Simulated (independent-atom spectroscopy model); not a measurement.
# X-ray fluorescence of ErN

Material: ErN, density 10.567 g/cm³ (from a cell in the Crystallography Open Database). Simulated primary fluorescence of a thick homogeneous sample (Sherman equation, xraylib cascade cross sections); no secondary enhancement or detector response. Only a fixed set of main lines is modelled (Kα, Kβ; from Sc Lℓ, Lη, Lα, Lβ1-4,6,15, Lγ1-3; from Gd Mα and Mβ, which are rough), and Siegbahn partners within 80 eV are merged at their weighted mean. Lines under 1 keV or 0.3 % are left out.

Conditions: 17.479 keV photons, incidence 45°, take-off 45° from the surface.

| energy (keV) | assignment | relative intensity | depth (μm) |
| --- | --- | --- | --- |
| 1.405 | Er Mα1,2 | 2.0 | 0.45 |
| 6.151 | Er Lℓ | 3.4 | 2.2 |
| 6.944 | Er Lα1,2 | 100.0 | 2.7 |
| 7.058 | Er Lη | 1.7 | 2.8 |
| 7.745 | Er Lβ4 | 14.5 | 3.3 |
| 7.811 | Er Lβ1 | 76.7 | 3.4 |
| 7.909 | Er Lβ6 | 1.3 | 3.4 |
| 7.939 | Er Lβ3 | 20.6 | 3.4 |
| 8.189 | Er Lβ2,15 | 22.5 | 3.6 |
| 9.088 | Er Lγ1 | 9.0 | 2.2 |
| 9.412 | Er Lγ2,3 | 4.7 | 1.9 |

The depth is the 1/e sampling depth of each line in this geometry.

No peak is listed for N: its lines are not excited, lie outside the range or fall under the cut.
